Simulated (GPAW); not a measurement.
TiPd:

```
CELL_PARAMETERS angstrom
2.81471 0.00000 0.00000
0.00000 2.81471 0.00000
0.00000 0.00000 3.86576
ATOMIC_POSITIONS crystal
Pd 0.50000 0.50000 0.50000
Ti 0.00000 0.00000 0.00000
```

The cell comes from a database or a generator and needn't be the stable form of this composition.

Base run:

```yaml
Program: GPAW 26.7.0
Functional: PBEsol
Potentials_or_basis: PAW data sets generated in the run's folder for this functional
Cutoff: 600 eV
Basis: pw
k_mesh: 8 × 8 × 6
Occupations: fermi-dirac, width 0.05 eV
Spin: no spin polarisation
```

Its results: pressure -3.8 GPa.

Task: The run is repeated on the same cell with these changes: functional from PBEsol to LDA; potentials or basis from PAW data sets generated in the run's folder for this functional to the program's PAW data sets (release 1.2.1) made for this functional. What comes out?

Result: Pressure -9.1 GPa.

Wall-clock times with 2 atoms in the input: LDA band structure, 60 s; PBEsol band structure, 67 s. They ran on one thread of Arm Neoverse V1. This isn't a like-for-like benchmark. The hosts were shared, so the times are rough.
